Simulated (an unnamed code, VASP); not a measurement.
## FeO (Wuestite): VASP beside the unnamed code

One calculation is typed for both programs; each brings its own data sets and cutoff. How far apart do they land? The cell comes out of the VASP series on this material, whose earlier steps may have relaxed, scaled or displaced it; both programs get it as it stands.

Calculated with the unnamed code; plane waves, with VASP 6.6.1 beside it; relaxation of cell and atoms at PBEsol, DFT+U.

**1. The starting structure**

It takes space group Fm-3m (No. 225, cubic). The conventional cell has a = 4.240 Å, b = 4.240 Å, c = 4.240 Å, α = 90.00°, β = 90.00°, γ = 90.00°. Nearest to Fe lie 6 O at 2.12 Å. O has 6 Fe at 2.12 Å nearest. Farther neighbours and most contacts between anions are not listed.

As a file:

```cif
data_structure
_symmetry_space_group_name_H-M 'Fm-3m'
_symmetry_Int_Tables_number 225
_cell_length_a 4.2404
_cell_length_b 4.2404
_cell_length_c 4.2404
_cell_angle_alpha 90.000
_cell_angle_beta 90.000
_cell_angle_gamma 90.000
_cell_volume 76.24
loop_
_atom_site_label
_atom_site_type_symbol
_atom_site_symmetry_multiplicity
_atom_site_Wyckoff_symbol
_atom_site_fract_x
_atom_site_fract_y
_atom_site_fract_z
_atom_site_occupancy
Fe1 Fe 4 a 0.00000 0.00000 0.00000 1
O1 O 4 b 0.50000 0.00000 0.00000 1
```

**2. VASP: relaxation of cell and atoms, PBEsol, DFT+U**

The relaxed volume is the usual yardstick between codes: its relative difference is about their pressure difference at one cell divided by the bulk modulus.

Lines of VASP's logs that name or quote its potential files are left out.

The input, INCAR:

```
SYSTEM = FeO
PREC = Accurate
ENCUT = 520
EDIFF = 1E-07
NELM = 100
ISMEAR = 1
SIGMA = 0.15
LREAL = .FALSE.
ALGO = Normal
GGA = PS
NBANDS = 16
ISPIN = 2
MAGMOM = 3 0
LDAU = .TRUE.
LDAUTYPE = 2
LDAUL = 2 -1
LDAUU = 5.3 0
LDAUJ = 0 0
LDAUPRINT = 1
LASPH = .TRUE.
LMAXMIX = 4
LORBIT = 11
LWAVE = .FALSE.
LCHARG = .FALSE.
KPAR = 4
IBRION = 2
NSW = 50
ISIF = 3
EDIFFG = -0.002
```

The input, POSCAR:

```
FeO
1.0
    0.0000000000      2.1201827312      2.1201827312
    2.1201827312      0.0000000000      2.1201827312
    2.1201827312      2.1201827312      0.0000000000
Fe O
1 1
Direct
    0.0000000000      0.0000000000      0.0000000000
    0.5000000000      0.5000000000      0.5000000000
```

The input, KPOINTS:

```
Automatic mesh
0
Gamma
18 18 18
0 0 0
```

Potentials, in the order of the species: Fe and O (PBE family, release 64).

Launch:

```
$ mpirun -np 4 vasp_std
```

Numbers of over 12 decimals in the logs are rounded to 6 here.

What it wrote:

```text
[banner, memory and clock lines left out]
running    4 mpi-ranks, on    1 nodes
 distrk:  each k-point on    1 cores,    4 groups
 distr:  one band on    1 cores,    1 groups

 POSCAR found type information on POSCAR FeO
 POSCAR found :  2 types and       2 ions
|                                                                             |
|               ----> ADVICE to this user running VASP <----                  |
|                                                                             |
|     You enforced a specific xc type in the INCAR file but a different       |
|     [... a line on the potential file left out ...]
|     I HOPE YOU KNOW WHAT YOU ARE DOING!                                     |
|                                                                             |

 LDA part: xc-table for (Slater+PW92), standard interpolation
 POSCAR, INCAR and KPOINTS ok, starting setup
 FFT: planning ... GRIDC
 FFT: planning ... GRID_SOFT
 FFT: planning ... GRID
 WAVECAR not read
 entering main loop
       N       E                     dE             d eps       ncg     rms          rms(c)
DAV:   1     0.666339697436E+02    0.66634E+02   -0.69583E+03 13448   0.103E+03
DAV:   2    -0.111610483716E+02   -0.77795E+02   -0.66483E+02 13504   0.215E+02
DAV:   3    -0.148147555935E+02   -0.36537E+01   -0.36245E+01 15320   0.520E+01
DAV:   4    -0.148375675691E+02   -0.22812E-01   -0.22810E-01 15016   0.397E+00
DAV:   5    -0.148377503063E+02   -0.18274E-03   -0.18274E-03 15656   0.357E-01    0.196E+01
DAV:   6    -0.132705222140E+02    0.15672E+01   -0.12120E+01 16560   0.658E+01    0.256E+01
DAV:   7    -0.133400884360E+02   -0.69566E-01   -0.10722E+00 13464   0.223E+01    0.127E+01
DAV:   8    -0.133251289197E+02    0.14960E-01   -0.15611E-01 16152   0.399E+00    0.691E+00
DAV:   9    -0.133088834080E+02    0.16246E-01   -0.15745E-02 16264   0.139E+00    0.101E+00
DAV:  11    -0.133090984836E+02   -0.98446E-04   -0.33656E-04 15664   0.223E-01    0.534E-02
DAV:  12    -0.133091302422E+02   -0.31759E-04   -0.11330E-05 14912   0.503E-02    0.321E-02
DAV:  13    -0.133091447739E+02   -0.14532E-04   -0.10187E-05 13696   0.334E-02    0.572E-03
DAV:  14    -0.133091451558E+02   -0.38187E-06   -0.72937E-07 15776   0.787E-03    0.344E-03
DAV:  15    -0.133091450949E+02    0.60839E-07   -0.90414E-08 11280   0.369E-03
   1 F= -.13309145E+02 E0= -.13309248E+02  d E =-.133091E+02  mag=     4.0033
 curvature:   0.00 expect dE= 0.000E+00 dE for cont linesearch  0.000E+00
 trial: gam= 0.00000 g(F)=  0.147E-64 g(S)=  0.475E-06 ort = 0.000E+00 (trialstep = 0.100E+01)
 search vector abs. value=  0.475E-06
 reached required accuracy - stopping structural energy minimisation
```

Parts of OUTCAR (step 2):

```text
ion  position               nearest neighbor table
   1  0.000  0.000  0.000-   2 2.12   2 2.12   2 2.12   2 2.12   2 2.12   2 2.12
   2  0.500  0.500  0.500-   1 2.12   1 2.12   1 2.12   1 2.12   1 2.12   1 2.12

  LATTYP: Found a face centered cubic cell.
 ALAT       =     4.2403654624

 Subroutine GETGRP returns: Found 48 space group operations
 (whereof 48 operations were pure point group operations)

The static configuration has the point symmetry O_h .

 Found    195 irreducible k-points:

   k-points           NKPTS =    195   k-points in BZ     NKDIM =    195   number of bands    NBANDS=     16

   dimension x,y,z NGX =    24 NGY =   24 NGZ =   24
   dimension x,y,z NGXF=    48 NGYF=   48 NGZF=   48

   ENCUT  =  520.0 eV  38.22 Ry    6.18 a.u.   5.58  5.58  5.58*2*pi/ulx,y,z

   NELECT =      14.0000    total number of electrons

 k-points in reciprocal lattice and weights: Automatic mesh
   0.00000000  0.00000000  0.00000000       0.000
   0.05555556  0.00000000  0.00000000       0.001
   0.11111111  0.00000000  0.00000000       0.001
   0.16666667  0.00000000  0.00000000       0.001
   0.22222222  0.00000000  0.00000000       0.001
   0.27777778  0.00000000  0.00000000       0.001
   0.33333333  0.00000000  0.00000000       0.001
   0.38888889  0.00000000  0.00000000       0.001
   0.44444444  0.00000000  0.00000000       0.001
[...]
-0.27777778  0.50000000  0.22222222       0.002

atom =   1  type =  1  l = 2

 onsite density matrix

spin component  1

  0.9747  0.0000 -0.0000 -0.0000  0.0000
  0.0000  0.9747  0.0000  0.0000  0.0000
 -0.0000  0.0000  1.0332 -0.0000 -0.0000
 -0.0000  0.0000 -0.0000  0.9747  0.0000
  0.0000  0.0000 -0.0000  0.0000  1.0332

spin component  2

  0.3124 -0.0000 -0.0000 -0.0000  0.0000
 -0.0000  0.3124 -0.0000 -0.0000 -0.0000
 -0.0000 -0.0000  0.1112  0.0000  0.0000
 -0.0000 -0.0000  0.0000  0.3124 -0.0000
  0.0000 -0.0000  0.0000 -0.0000  0.1112

 occupancies and eigenvectors

  o =  0.1112  v =  0.0000  0.0000  0.0000  0.0000  0.0000  0.0000 -0.0000 -1.0000  0.0000  0.0080      0.0000  0.0000  0.0000  0.0000  0.0000  0.0000  0.0000  0.0000  0.0000  0.0000
  o =  0.1112  v =  0.0000  0.0000  0.0000  0.0000  0.0000  0.0000 -0.0000  0.0080  0.0000  1.0000      0.0000  0.0000  0.0000  0.0000  0.0000  0.0000  0.0000  0.0000  0.0000  0.0000
  o =  0.3124  v =  0.0000  0.0000  0.0000  0.0000  0.0000  1.0000  0.0000  0.0000  0.0000  0.0000      0.0000  0.0000  0.0000  0.0000  0.0000  0.0000  0.0000  0.0000  0.0000  0.0000
  o =  0.3124  v =  0.0000  0.0000  0.0000  0.0000  0.0000  0.0000  0.0430  0.0000  0.9991 -0.0000      0.0000  0.0000  0.0000  0.0000  0.0000  0.0000  0.0000  0.0000  0.0000  0.0000
  o =  0.3124  v =  0.0000  0.0000  0.0000  0.0000  0.0000  0.0000 -0.9991 -0.0000  0.0430 -0.0000      0.0000  0.0000  0.0000  0.0000  0.0000  0.0000  0.0000  0.0000  0.0000  0.0000
  o =  0.9747  v =  0.0000  0.9831  0.0000  0.1829 -0.0000  0.0000  0.0000  0.0000  0.0000  0.0000      0.0000  0.0000  0.0000  0.0000  0.0000  0.0000  0.0000  0.0000  0.0000  0.0000
  o =  0.9747  v =  1.0000  0.0000  0.0000  0.0000  0.0000  0.0000  0.0000  0.0000  0.0000  0.0000      0.0000  0.0000  0.0000  0.0000  0.0000  0.0000  0.0000  0.0000  0.0000  0.0000
  o =  0.9747  v =  0.0000  0.1829 -0.0000 -0.9831  0.0000  0.0000  0.0000  0.0000  0.0000  0.0000      0.0000  0.0000  0.0000  0.0000  0.0000  0.0000  0.0000  0.0000  0.0000  0.0000
  o =  1.0332  v =  0.0000  0.0000  0.0611  0.0000  0.9981  0.0000  0.0000  0.0000  0.0000  0.0000      0.0000  0.0000  0.0000  0.0000  0.0000  0.0000  0.0000  0.0000  0.0000  0.0000
  o =  1.0332  v =  0.0000  0.0000 -0.9981  0.0000  0.0611  0.0000  0.0000  0.0000  0.0000  0.0000      0.0000  0.0000  0.0000  0.0000  0.0000  0.0000  0.0000  0.0000  0.0000  0.0000

 average (electrostatic) potential at core
       1 -43.7811       2 -69.6460

 E-fermi :   7.3024

 spin component 1
 k-point     1 :       0.0000    0.0000    0.0000
  band No.  band energies     occupation
    ...
      6      -0.0191      1.00000
      7       2.9012      1.00000
      8       2.9012      1.00000
      9       2.9012      1.00000
     10       6.9962      1.00698
     11      21.9081      0.00000
     12      21.9081      0.00000
     13      21.9081      0.00000
     14      22.1347      0.00000
     15      27.4628      0.00000
    ...

 k-point     2 :       0.0556    0.0000    0.0000
  band No.  band energies     occupation
    ...
      6      -0.0056      1.00000
      7       2.7227      1.00000
      8       3.0049      1.00000
      9       3.0049      1.00000
     10       7.2408      0.81722
     11      20.6749      0.00000
     12      21.9124      0.00000
     13      21.9124      0.00000
     14      23.3560      0.00000
     15      26.5399      0.00000
    ...

 k-point     3 :       0.1111    0.0000    0.0000
  band No.  band energies     occupation
    ...
      5       0.0532      1.00000
      6       0.0532      1.00000
      7       2.3395      1.00000
      8       3.2743      1.00000
      9       3.2743      1.00000
     10       7.8436     -0.00000
     11      19.4065      0.00000
     12      21.8809      0.00000
     13      21.8809      0.00000
     14      24.4646      0.00000
    ...

 k-point     4 :       0.1667    0.0000    0.0000
  band No.  band energies     occupation
    ...
      5       0.1518      1.00000
      6       0.1518      1.00000
      7       1.9999      1.00000
      8       3.6307      1.00000
      9       3.6307      1.00000
     10       8.5950     -0.00000
     11      18.2475      0.00000
     12      21.6917      0.00000
     13      21.6917      0.00000
     14      25.0777      0.00000
    ...

 k-point     5 :       0.2222    0.0000    0.0000
  band No.  band energies     occupation
    ...
      5       0.2764      1.00000
      6       0.2764      1.00000
      7       1.8250      1.00000
      8       4.0097      1.00000
      9       4.0097      1.00000
     10       9.3473     -0.00000
     11      17.2361      0.00000
     12      21.2690      0.00000
     13      21.2690      0.00000
     14      25.1946      0.00000
    ...

 k-point     6 :       0.2778    0.0000    0.0000
  band No.  band energies     occupation
    ...
      5       0.4118      1.00000
      6       0.4118      1.00000
      7       1.7972      1.00000
      8       4.3680      1.00000
      9       4.3680      1.00000
     10       9.9929     -0.00000
     11      16.4257      0.00000
     12      20.7109      0.00000
     13      20.7109      0.00000
     14      25.2397      0.00000
    ...

  Total       -0.0025618     -0.0025618     -0.0025618      0.0000000      0.0000000      0.0000000
  in kB       -0.2153325     -0.2153325     -0.2153325      0.0000000      0.0000000      0.0000000
  external PRESSURE =      -0.2153325 kB  Pullay stress =       0.0000000 kB

  energy-cutoff  :      520.00
  volume of cell :       19.06
      direct lattice vectors                 reciprocal lattice vectors
     0.000000000  2.120182731  2.120182731    -0.235828730  0.235828730  0.235828730
     2.120182731  0.000000000  2.120182731     0.235828730 -0.235828730  0.235828730
     2.120182731  2.120182731  0.000000000     0.235828730  0.235828730 -0.235828730

 POSITION                                       TOTAL-FORCE (eV/Angst)
 -----------------------------------------------------------------------------------
      0.00000      0.00000      0.00000         0.000000     -0.000000      0.000000
      2.12018      2.12018      2.12018         0.000000      0.000000      0.000000
 -----------------------------------------------------------------------------------
    total drift:                                0.000000     -0.000000      0.000000

  FREE ENERGIE OF THE ION-ELECTRON SYSTEM (eV)
  ---------------------------------------------------
  free  energy   TOTEN  =       -13.3091450949 eV

  energy  without entropy=      -13.3094551085  energy(sigma->0) =      -13.30924843

 reached required accuracy - stopping structural energy minimisation

 total charge
# of ion       s       p       d       tot
------------------------------------------
    1        0.314   0.410   6.123   6.847
    2        1.547   3.469   0.000   5.016
--------------------------------------------------
tot          1.860   3.880   6.123  11.863

 magnetization (x)
# of ion       s       p       d       tot
------------------------------------------
    1        0.025   0.021   3.824   3.870
    2        0.021   0.166   0.000   0.187
--------------------------------------------------
tot          0.046   0.187   3.824   4.057

[... 6 further parts left out ...]
```

CONTCAR:

```
FeO
   1.00000000000000
     0.0000000000000000    2.1201827311999999    2.1201827311999999
     2.1201827311999999    0.0000000000000000    2.1201827311999999
     2.1201827311999999    2.1201827311999999    0.0000000000000000
  Fe              O
     1     1
Direct
     0.0000000000000000    0.0000000000000000    0.0000000000000000
     0.5000000000000000    0.5000000000000000    0.5000000000000000
```

The cell holds one magnetic atom, so no antiferromagnetic order fits into it. The run keeps the 48 symmetry operations of its start, so it cannot find a distortion of lower symmetry.

(Continued in part 2 of 2.)

[Lines on the potential files, build, host, timing and source positions are cut from VASP's logs without a mark.]

[Logs are printed without paths, hosts, clocks, repeated set-up lines and the standing remarks that a program may print on its own settings, such as how far it seeks lower states.]

[Hosts, paths, dates, database ids (printed as entryN), source tags and the programs' standing remarks are cut or masked in the printed files.]
